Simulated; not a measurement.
**Cr on a Ca site in CaF2**

Aim: make a Cr on a Ca site in a supercell of 60 atoms of CaF2, relax it, in the charges +1, 0, -1, and find its formation energy, moment and surroundings.

Method: DFT PBE, scalar-relativistic, plane waves, PAW.

3 further runs of the same task are left out: 3 set aside as unsound or not needed.

## 1. The starting structure

The structure is cubic, space group Fm-3m (No. 225). Conventional cell: a = 5.512 Å, b = 5.512 Å, c = 5.512 Å, α = 90.00°, β = 90.00°, γ = 90.00°. Ca (site symmetry m-3m) has 8 F at 2.39 Å as nearest neighbours. F (site symmetry -43m) has 4 Ca at 2.39 Å as nearest neighbours.

As a file:

```
Ca F
1.0
     0.00000    2.75588    2.75588
     2.75588    0.00000    2.75588
     2.75588    2.75588    0.00000
Ca F
1 2
Direct
  0.00000 0.00000 0.00000
  0.75000 0.75000 0.75000
  0.25000 0.25000 0.25000
```

It goes back to an entry of the Materials Project, which need not be the stable form.

It is the result of an earlier relaxation at this level (volume 13.95 Å³/atom; gap on the mesh: 7.14 eV).

The host's static dielectric tensor, from an earlier linear-response run, has a mean of 8.75.

## 2. The perfect supercell

input.yaml reads:

```yaml
crystal:
  lattice:
    - [8.2676431447, -2.7558810482, 5.5117620964]
    - [-8.2676431447, 2.7558810482, 5.5117620964]
    - [-2.7558810482, -8.2676431447, -5.5117620964]
  atoms:
    - { symbol: Ca, position: [0.4, 0.2, 0.6] }
    - { symbol: Ca, position: [0.75, 0.25, 0.5] }
    - { symbol: Ca, position: [0.1, 0.3, 0.4] }
    - { symbol: Ca, position: [0.45, 0.35, 0.3] }
    - { symbol: Ca, position: [0.9, 0.7, 0.6] }
    - { symbol: Ca, position: [0.8, 0.4, 0.2] }
    - { symbol: Ca, position: [0.25, 0.75, 0.5] }
    - { symbol: Ca, position: [0.15, 0.45, 0.1] }
    - { symbol: Ca, position: [0.05, 0.15, 0.7] }
    - { symbol: Ca, position: [0.6, 0.8, 0.4] }
    - { symbol: Ca, position: [0.5, 0.5, 0.0] }
    - { symbol: Ca, position: [0.95, 0.85, 0.3] }
    - { symbol: Ca, position: [0.85, 0.55, 0.9] }
    - { symbol: Ca, position: [0.3, 0.9, 0.2] }
    - { symbol: Ca, position: [0.2, 0.6, 0.8] }
    - { symbol: Ca, position: [0.65, 0.95, 0.1] }
    - { symbol: Ca, position: [0.55, 0.65, 0.7] }
    - { symbol: Ca, position: [0.0, 0.0, 0.0] }
    - { symbol: Ca, position: [0.35, 0.05, 0.9] }
    - { symbol: Ca, position: [0.7, 0.1, 0.8] }
    - { symbol: F, position: [0.575, 0.975, 0.3] }
    - { symbol: F, position: [0.925, 0.025, 0.2] }
    - { symbol: F, position: [0.275, 0.075, 0.1] }
    - { symbol: F, position: [0.625, 0.125, 0.0] }
    - { symbol: F, position: [0.075, 0.475, 0.3] }
    - { symbol: F, position: [0.975, 0.175, 0.9] }
    - { symbol: F, position: [0.425, 0.525, 0.2] }
    - { symbol: F, position: [0.325, 0.225, 0.8] }
    - { symbol: F, position: [0.225, 0.925, 0.4] }
    - { symbol: F, position: [0.775, 0.575, 0.1] }
    - { symbol: F, position: [0.675, 0.275, 0.7] }
    - { symbol: F, position: [0.125, 0.625, 0.0] }
    - { symbol: F, position: [0.025, 0.325, 0.6] }
    - { symbol: F, position: [0.475, 0.675, 0.9] }
    - { symbol: F, position: [0.375, 0.375, 0.5] }
    - { symbol: F, position: [0.825, 0.725, 0.8] }
    - { symbol: F, position: [0.725, 0.425, 0.4] }
    - { symbol: F, position: [0.175, 0.775, 0.7] }
    - { symbol: F, position: [0.525, 0.825, 0.6] }
    - { symbol: F, position: [0.875, 0.875, 0.5] }
    - { symbol: F, position: [0.425, 0.025, 0.7] }
    - { symbol: F, position: [0.775, 0.075, 0.6] }
    - { symbol: F, position: [0.125, 0.125, 0.5] }
    - { symbol: F, position: [0.475, 0.175, 0.4] }
    - { symbol: F, position: [0.925, 0.525, 0.7] }
    - { symbol: F, position: [0.825, 0.225, 0.3] }
    - { symbol: F, position: [0.275, 0.575, 0.6] }
    - { symbol: F, position: [0.175, 0.275, 0.2] }
    - { symbol: F, position: [0.075, 0.975, 0.8] }
    - { symbol: F, position: [0.625, 0.625, 0.5] }
    - { symbol: F, position: [0.525, 0.325, 0.1] }
    - { symbol: F, position: [0.975, 0.675, 0.4] }
    - { symbol: F, position: [0.875, 0.375, 0.0] }
    - { symbol: F, position: [0.325, 0.725, 0.3] }
    - { symbol: F, position: [0.225, 0.425, 0.9] }
    - { symbol: F, position: [0.675, 0.775, 0.2] }
    - { symbol: F, position: [0.575, 0.475, 0.8] }
    - { symbol: F, position: [0.025, 0.825, 0.1] }
    - { symbol: F, position: [0.375, 0.875, 0.0] }
    - { symbol: F, position: [0.725, 0.925, 0.9] }
basis:
  ecutwfc: 420
  xc_grid: 2
kpoints:
  mp_grid: { grid: [1, 1, 1], shift: [0.0, 0.0, 0.0] }
hamiltonian:
  xc: pbe
scf:
  occupations: { method: gaussian, width: 0.01 }
output:
  forces: true
  stress: true
  eigenvalues: true
```

Command:

```console
dft run input.yaml --threads 4 --pin off --max-ram 10240MiB --backend cpu --events-out ev --progress --plain --runs-dir out
```

The log of the run, cut to the lines that bear on the results:

```text
Warning: RAYON_NUM_THREADS=4 ignored (pool sized by the plan → 4); use --threads N
[...]
Pseudopotentials: kind: paw
Pseudopotential: Ca, paw, valence charge 10, recommended cutoff 420 eV (normal), Ca.paw
Pseudopotential: F, paw, valence charge 7, recommended cutoff 420 eV (normal), F.paw
Functional definition: PBE
[...]
Crystal: 60 atoms, lattice volume = 837.223 Å³
Basis set: ecut = 420 eV, 16371 PW (Γ), exchange–correlation on 144×144×144 points (8 copies of the dense FFT grid, shifted against one another)
Bands: 300, of which v1, the nominal top of the filled ones, is band 240 counted from 1 (239 counted from 0)
Symmetry: 160 space group operations
[...]
Free energy (F): -68796.163991 eV
[...]
E sigma→0 (E₀):  -68796.163991 eV
Fermi energy:    6.640297 eV
[...]
--- Forces (eV/Å), atoms counted from 1 ---
  atom   1  Ca     0.00000000    -0.00000000    -0.00000000
  atom   2  Ca     0.00000000     0.00000000     0.00000000
  atom   3  Ca    -0.00000000    -0.00000000     0.00000000
  atom   4  Ca     0.00000000     0.00000000    -0.00000000
  atom   5  Ca     0.00000000     0.00000000    -0.00000000
  atom   6  Ca     0.00000000     0.00000000     0.00000000
  atom   7  Ca     0.00000000     0.00000000    -0.00000000
  atom   8  Ca     0.00000000     0.00000000    -0.00000000
[...]
--- Stress (GPa, compression-positive) ---
       -0.036173       0.000000      -0.000000
       -0.000000      -0.036173       0.000000
       -0.000000       0.000000       0.008062
  P = ⅓ Tr σ = -0.0214 GPa (-0.214 kbar)
--- Band table (eV) ---
[...]
```

It took 11 s on 4 threads of Intel Xeon at 2.50GHz (Skylake/Cascade Lake), shared host; peak memory 1 GiB.

The supercell's rows, in vectors of the relaxed cell: -1 3 0; 3 -1 -2; -2 0 -1.

## 3. Setting up the defect

The atom at (0.400, 0.200, 0.600) of the supercell is replaced. The other atoms start on their ideal sites. Its neighbours are 8 F at 2.39 Å.

## 4. Charge state 0

Edit input.yaml of step 2 so:

```diff
@@ -6,3 +6,3 @@
   atoms:
-    - { symbol: Ca, position: [0.4, 0.2, 0.6] }
+    - { symbol: Cr, position: [0.4, 0.2, 0.6], spin: 3.0 }
     - { symbol: Ca, position: [0.75, 0.25, 0.5] }
@@ -66,2 +66,11 @@
     - { symbol: F, position: [0.725, 0.925, 0.9] }
+  host:
+    lattice:
+      - [0.0, 2.7558810482, 2.7558810482]
+      - [2.7558810482, 0.0, 2.7558810482]
+      - [2.7558810482, 2.7558810482, 0.0]
+    atoms:
+      - { symbol: Ca, position: [0.0, 0.0, 0.0] }
+      - { symbol: F, position: [0.75, 0.75, 0.75] }
+      - { symbol: F, position: [0.25, 0.25, 0.25] }
 basis:
@@ -77,3 +86,13 @@
   forces: true
-  stress: true
+  stress: false
   eigenvalues: true
+  populations: true
+  charged_corrections:
+    defect_position: [0.4, 0.2, 0.6]
+    epsilon: [[8.7475, 0.0, 0.0], [0.0, 8.7475, 0.0], [0.0, 0.0, 8.7475]]
+magnetization:
+  spin_polarized: true
+relax:
+  adjacent_minimum: "off"
+  f_tol: 0.025
+  max_steps: 45
```

Command:

```console
dft run input.yaml --threads 4 --pin off --max-ram 10240MiB --backend cpu --events-out ev --progress --plain --runs-dir out
```

The log of the run, cut to the lines that bear on the results:

```text
Warning: RAYON_NUM_THREADS=4 ignored (pool sized by the plan → 4); use --threads N
[...]
[... 1 set-up line as earlier in the session ...]
Pseudopotential: Cr, paw, valence charge 14, recommended cutoff 420 eV (normal), Cr.paw
[... 3 set-up lines as earlier in the session ...]
[...]
Crystal: 60 atoms, lattice volume = 837.223 Å³
[...]
spin=Collinear: Resta preconditioning applied to the charge; magnetization (m = ρ↑ − ρ↓) channel mixes plain (no charge-response kernel on spin).
[...]
relax step   1: F+E_penalty+E_count = -70350.65761265 eV  Δ(F+E_penalty+E_count) = +0.000e0 eV  max|allowed force component| = 2.331e-1 eV/Å  Δτ_max = 0.0000 Å  (17 SCF iters, dr2 threshold 1.56e-5 eV, accepted)
[...]
relax step   2: F+E_penalty+E_count = -70350.75639562 eV  Δ(F+E_penalty+E_count) = -9.878e-2 eV  max|allowed force component| = 5.758e-2 eV/Å  Δτ_max = 0.0687 Å  (13 SCF iters, dr2 threshold 3.40e-6 eV, accepted)
```

## 5. More of the same log: Cr on a Ca site (a), charge +0, atoms relaxed at the host's cell

The log, continued, cut to the lines that bear on the results:

```text
SCF iter   1: F=—  HF=-70350.765932 eV  |F-HF|=—  |Δ(HF+E_count)|=         —  Δρ=6.25e-4 (↑6.25e-4 ↓6.24e-4)  dr2=6.83e-3  dr2_m=7.47e-6  M=4.000 μB ∫|m|=4.032 μB  β_m=0.65  ethr=1.38e-5  ⟨swp⟩=3.5  Hψ=1161  notcnv=0  defer=111
[...]
spin=Collinear: Resta preconditioning applied to the charge; magnetization (m = ρ↑ − ρ↓) channel mixes plain (no charge-response kernel on spin).
[...]
  atom   1  Cr     0.00000000    -0.00000000    -0.00000000
  atom   2  Ca    -0.00188854    -0.00057202    -0.00234544
  atom   3  Ca    -0.00542724    -0.00483653    -0.00000000
  atom   4  Ca     0.00057202    -0.00188854    -0.00234544
  atom   5  Ca    -0.00000000     0.00000000     0.00000000
  atom   6  Ca     0.00264113    -0.01424845     0.00000000
  atom   7  Ca    -0.00188854    -0.00057202     0.00234544
  atom   8  Ca     0.00000000     0.00000000    -0.00000000
[...]
--- Band table (eV) ---
```

## 6. More of the same log: Cr on a Ca site (a), charge +0, atoms relaxed at the host's cell

The log, continued, cut to the lines that bear on the results:

```text
[...]
--- Relaxed structure (4 steps of the walk, 4 accepted, 0 SCFs on fresh bases) ---
  F+E_penalty+E_count = -70350.76512852 eV   max|allowed force component| = 1.425e-2 eV/Å
  atoms:
    - { symbol: Cr, position: [0.4, 0.19999999999999998, 0.6] }
    - { symbol: Ca, position: [0.7483114096810808, 0.24976122549284185, 0.500267751559648] }
    - { symbol: Ca, position: [0.10175880474876457, 0.29980766005954085, 0.4015664648083054] }
[...]
    39      F      7.7672    -0.0000
    40      F      7.7224     0.0124
    41      F      7.7675     0.0000
    42      F      7.7224     0.0124
    43      F      7.7224     0.0124
    44      F      7.7672    -0.0000
    45      F      7.7675     0.0000
    46      F      7.7675     0.0000
    47      F      7.7672    -0.0000
    48      F      7.7672    -0.0000
    49      F      7.7672    -0.0000
    50      F      7.7675     0.0000
    51      F      7.7672    -0.0000
    52      F      7.7672    -0.0000
```

## 7. The log goes on: Cr on a Ca site (a), charge +0, atoms relaxed at the host's cell

The log, continued:

```text
    53      F      7.7672    -0.0000
    54      F      7.7672    -0.0000
    55      F      7.7675     0.0000
    56      F      7.7224     0.0124
    57      F      7.7675     0.0000
    58      F      7.7675     0.0000
    59      F      7.7675     0.0000
  spilling = 0.008231 (of n_electrons = 484.000000)
```

Run time: 2.1 min. Hardware: 4 threads of Intel Xeon at 2.50GHz (Skylake/Cascade Lake), shared host; peak memory 1.7 GiB.

The steps of the relaxation:

| step | energy from step 1 (eV/cell) | largest force component (eV/Å) |
| --- | --- | --- |
| 1 | 0.0000 | 0.2331 |
| 2 | -0.0988 | 0.0576 |
| 3 | -0.1061 | 0.0362 |
| 4 | -0.1075 | 0.0142 |

Step 1 is the start.

The largest move, 0.06 Å, is shared by several atoms, F29 among them.

The cell's moment is 4.00 μB; within the atoms' spheres the largest parts sit on Cr1 (3.45).

## 8. Charge 0 again, with another moment

From the relaxed positions the run starts again with a total moment of 2 μB; the lower of the two states is kept.

input.yaml reads:

```yaml
crystal:
  lattice:
    - [8.2676431447, -2.7558810482, 5.5117620964]
    - [-8.2676431447, 2.7558810482, 5.5117620964]
    - [-2.7558810482, -8.2676431447, -5.5117620964]
  atoms:
    - { symbol: Cr, position: [0.4, 0.2, 0.6], spin: 2.0 }
    - { symbol: Ca, position: [0.7483114097, 0.2497612255, 0.5002677516] }
    - { symbol: Ca, position: [0.1017588047, 0.2998076601, 0.4015664648] }
    - { symbol: Ca, position: [0.4497612255, 0.3494934739, 0.3014498158] }
    - { symbol: Ca, position: [0.9, 0.7, 0.6] }
    - { symbol: Ca, position: [0.799758881, 0.3995036153, 0.1992624963] }
    - { symbol: Ca, position: [0.2505065261, 0.7519563419, 0.5002677516] }
    - { symbol: Ca, position: [0.15, 0.45, 0.1] }
    - { symbol: Ca, position: [0.0516885903, 0.1502387745, 0.6997322484] }
    - { symbol: Ca, position: [0.5995036153, 0.800241119, 0.3997447343] }
    - { symbol: Ca, position: [0.4998076601, 0.4982411953, -0.0019511447] }
    - { symbol: Ca, position: [0.9519563419, 0.8516885903, 0.3014498158] }
    - { symbol: Ca, position: [0.8480436581, 0.5483114097, 0.8985501842] }
    - { symbol: Ca, position: [0.3001923399, 0.9017588047, 0.2019511447] }
    - { symbol: Ca, position: [0.2004963847, 0.599758881, 0.8002552657] }
    - { symbol: Ca, position: [0.65, 0.95, 0.1] }
    - { symbol: Ca, position: [0.5494934739, 0.6480436581, 0.6997322484] }
    - { symbol: Ca, position: [0.000241119, 0.0004963847, 0.0007375037] }
    - { symbol: Ca, position: [0.3502387745, 0.0505065261, 0.8985501842] }
    - { symbol: Ca, position: [0.6982411953, 0.1001923399, 0.7984335352] }
    - { symbol: F, position: [0.5742965346, 0.9759435694, 0.3001811996] }
    - { symbol: F, position: [0.925884665, 0.0257034654, 0.2016470348] }
    - { symbol: F, position: [0.2759401011, 0.0756816177, 0.1010927857] }
    - { symbol: F, position: [0.6240564306, 0.1242376301, -0.0016470348] }
    - { symbol: F, position: [0.0749493785, 0.4750621188, 0.2999063834] }
    - { symbol: F, position: [0.9751557354, 0.1750429951, 0.9000936166] }
    - { symbol: F, position: [0.4249570049, 0.5250506215, 0.2001127403] }
    - { symbol: F, position: [0.3264559147, 0.2233890181, 0.7944381581] }
    - { symbol: F, position: [0.2289508599, 0.9320177566, 0.4055618419] }
    - { symbol: F, position: [0.774588832, 0.5748473153, 0.0989072143] }
    - { symbol: F, position: [0.6679822434, 0.2735440853, 0.6969331034] }
    - { symbol: F, position: [0.1249378812, 0.6248442646, -0.0001127403] }
    - { symbol: F, position: [0.0251526847, 0.3240598989, 0.5997415166] }
    - { symbol: F, position: [0.4757623699, 0.674115335, 0.8998188004] }
    - { symbol: F, position: [0.3766109819, 0.3710491401, 0.5030668966] }
    - { symbol: F, position: [0.824861107, 0.7247037101, 0.8004668897] }
    - { symbol: F, position: [0.7242368204, 0.4243942174, 0.3995331103] }
    - { symbol: F, position: [0.1756057826, 0.775138893, 0.699842603] }
    - { symbol: F, position: [0.5243183823, 0.825411168, 0.6002584834] }
    - { symbol: F, position: [0.8752962899, 0.8757631796, 0.500157397] }
    - { symbol: F, position: [0.4233890181, 0.0289508599, 0.6969331034] }
    - { symbol: F, position: [0.7748473153, 0.0759401011, 0.6002584834] }
    - { symbol: F, position: [0.1320177566, 0.1264559147, 0.5030668966] }
    - { symbol: F, position: [0.4735440853, 0.1766109819, 0.4055618419] }
    - { symbol: F, position: [0.9247037101, 0.5242368204, 0.699842603] }
    - { symbol: F, position: [0.8248442646, 0.2249570049, 0.2999063834] }
    - { symbol: F, position: [0.2756816177, 0.574588832, 0.5997415166] }
    - { symbol: F, position: [0.1759435694, 0.2757623699, 0.2016470348] }
    - { symbol: F, position: [0.0757631796, 0.9756057826, 0.8004668897] }
    - { symbol: F, position: [0.6243942174, 0.624861107, 0.500157397] }
    - { symbol: F, position: [0.5240598989, 0.3243183823, 0.0989072143] }
    - { symbol: F, position: [0.975138893, 0.6752962899, 0.3995331103] }
    - { symbol: F, position: [0.874115335, 0.3742965346, -0.0016470348] }
    - { symbol: F, position: [0.3242376301, 0.725884665, 0.3001811996] }
    - { symbol: F, position: [0.2257034654, 0.4240564306, 0.8998188004] }
    - { symbol: F, position: [0.6750621188, 0.7751557354, 0.2001127403] }
    - { symbol: F, position: [0.5710491401, 0.4679822434, 0.7944381581] }
    - { symbol: F, position: [0.025411168, 0.8251526847, 0.1010927857] }
    - { symbol: F, position: [0.3750429951, 0.8749493785, -0.0001127403] }
    - { symbol: F, position: [0.7250506215, 0.9249378812, 0.9000936166] }
  host:
    lattice:
      - [0.0, 2.7558810482, 2.7558810482]
      - [2.7558810482, 0.0, 2.7558810482]
      - [2.7558810482, 2.7558810482, 0.0]
    atoms:
      - { symbol: Ca, position: [0.0, 0.0, 0.0] }
      - { symbol: F, position: [0.75, 0.75, 0.75] }
      - { symbol: F, position: [0.25, 0.25, 0.25] }
basis:
  ecutwfc: 420
  xc_grid: 2
kpoints:
  mp_grid: { grid: [1, 1, 1], shift: [0.0, 0.0, 0.0] }
hamiltonian:
  xc: pbe
scf:
  occupations: { method: gaussian, width: 0.01 }
output:
  forces: true
  stress: false
  eigenvalues: true
  populations: true
  charged_corrections:
    defect_position: [0.4, 0.2, 0.6]
    epsilon: [[8.7475, 0.0, 0.0], [0.0, 8.7475, 0.0], [0.0, 0.0, 8.7475]]
magnetization:
  spin_polarized: true
relax:
  adjacent_minimum: "off"
  f_tol: 0.025
  max_steps: 45
```

Command:

```console
dft run input.yaml --threads 4 --pin off --max-ram 10240MiB --backend cpu --events-out ev --progress --plain --runs-dir out
```

The log of the run, cut to the lines that bear on the results:

```text
Warning: RAYON_NUM_THREADS=4 ignored (pool sized by the plan → 4); use --threads N
[...]
[... 5 set-up lines as earlier in the session ...]
[...]
Crystal: 60 atoms, lattice volume = 837.223 Å³
[...]
Starting moments: Σ|m| = 2 μB on 1 of 60 sites; this step starts from the density that it was given
[...]
spin=Collinear: Resta preconditioning applied to the charge; magnetization (m = ρ↑ − ρ↓) channel mixes plain (no charge-response kernel on spin).
[...]
SCF iter   7: F=—  HF=-70350.765129 eV  |F-HF|=—  |Δ(HF+E_count)|=   6.53e-9  Δρ=2.21e-6 (↑2.21e-6 ↓1.64e-7)  dr2=1.37e-8  dr2_m=9.62e-9  M=4.000 μB ∫|m|=4.032 μB  β_m=0.88  ethr=6.04e-12  ⟨swp⟩=2.0  Hψ=1091  notcnv=0
```

## 9. The output, continued: Cr on a Ca site (a), charge +0, atoms relaxed at the host's cell, started again with a moment of 2 muB

Output, continued, cut to the lines that bear on the results:

```text
SCF iter   8: F=—  HF=-70350.765129 eV  |F-HF|=—  |Δ(HF+E_count)|=   1.05e-9  Δρ=1.52e-6 (↑1.52e-6 ↓2.66e-7)  dr2=7.16e-9  dr2_m=4.41e-9  M=4.000 μB ∫|m|=4.032 μB  β_m=0.88  ethr=2.84e-12  ⟨swp⟩=3.0  Hψ=1562  notcnv=0
[...]
  atom   1  Cr     0.00000000     0.00000000    -0.00000000
  atom   2  Ca    -0.00190124    -0.00055932    -0.00234361
  atom   3  Ca    -0.00542702    -0.00484064    -0.00000000
  atom   4  Ca     0.00055932    -0.00190124    -0.00234361
  atom   5  Ca     0.00000000     0.00000000     0.00000000
  atom   6  Ca     0.00263622    -0.01425587     0.00000000
  atom   7  Ca    -0.00190124    -0.00055932     0.00234361
  atom   8  Ca     0.00000000    -0.00000000    -0.00000000
[...]
--- Band table (eV) ---
[...]
```

## 10. More of the same log: Cr on a Ca site (a), charge +0, atoms relaxed at the host's cell, started again with a moment of 2 muB

Output, continued, cut to the lines that bear on the results:

```text
[...]
--- Relaxed structure (2 steps of the walk, 2 accepted, 0 SCFs on fresh bases) ---
  F+E_penalty+E_count = -70350.76512854 eV   max|allowed force component| = 1.426e-2 eV/Å
  atoms:
    - { symbol: Cr, position: [0.4, 0.19999999999999998, 0.6] }
    - { symbol: Ca, position: [0.7483114096999999, 0.24976122549999993, 0.5002677516] }
    - { symbol: Ca, position: [0.10175880472499997, 0.29980766007499987, 0.4015664647999999] }
[...]
    47      F      7.7672    -0.0000
    48      F      7.7672    -0.0000
    49      F      7.7672    -0.0000
    50      F      7.7675     0.0000
    51      F      7.7672    -0.0000
    52      F      7.7672    -0.0000
    53      F      7.7672    -0.0000
    54      F      7.7672    -0.0000
    55      F      7.7675     0.0000
    56      F      7.7224     0.0124
    57      F      7.7675     0.0000
    58      F      7.7675     0.0000
    59      F      7.7675     0.0000
  spilling = 0.008231 (of n_electrons = 484.000000)
```

It took 67 s on 4 threads of Intel Xeon at 2.50GHz (Skylake/Cascade Lake), shared host; peak memory 1.8 GiB.

Step by step:

| step | energy from step 1 (eV/cell) | largest force component (eV/Å) |
| --- | --- | --- |
| 1 | 0.0000 | 0.0143 |
| 2 | 0.0000 | 0.0143 |

Step 1 is the start. Step 2 solves the same geometry again.

The cell's moment is 4.00 μB; within the atoms' spheres the largest parts sit on Cr1 (3.45).

Both starts end within 3 meV of each other, with 4.00 and 4.00 μB.

## 11. Relaxing the defect, charge +1


Edit input.yaml of step 8 so:

```diff
@@ -6,3 +6,3 @@
   atoms:
-    - { symbol: Cr, position: [0.4, 0.2, 0.6], spin: 2.0 }
+    - { symbol: Cr, position: [0.4, 0.2, 0.6], spin: 3.0 }
     - { symbol: Ca, position: [0.7483114097, 0.2497612255, 0.5002677516] }
@@ -75,2 +75,3 @@
       - { symbol: F, position: [0.25, 0.25, 0.25] }
+total_charge: 1
 basis:
```

Command:

```console
dft run input.yaml --threads 4 --pin off --max-ram 10240MiB --backend cpu --events-out ev --progress --plain --runs-dir out
```

The log of the run, cut to the lines that bear on the results:

```text
Warning: RAYON_NUM_THREADS=4 ignored (pool sized by the plan → 4); use --threads N
[...]
[... 5 set-up lines as earlier in the session ...]
[...]
Crystal: 60 atoms, lattice volume = 837.223 Å³
[...]
Starting moments: Σ|m| = 3 μB on 1 of 60 sites; this step starts from the density that it was given
[...]
spin=Collinear: Resta preconditioning applied to the charge; magnetization (m = ρ↑ − ρ↓) channel mixes plain (no charge-response kernel on spin).
[...]
SCF iter   7: F=—  HF=-70357.058705 eV  |F-HF|=—  |Δ(HF+E_count)|=   2.97e-5  Δρ=1.71e-5 (↑1.71e-5 ↓1.39e-5)  dr2=7.43e-6  dr2_m=5.37e-8  M=3.000 μB ∫|m|=3.191 μB  β_m=0.90  ethr=8.13e-9  ⟨swp⟩=2.0  Hψ=1142  notcnv=0  defer=114
```

[end of part 1 of 3]
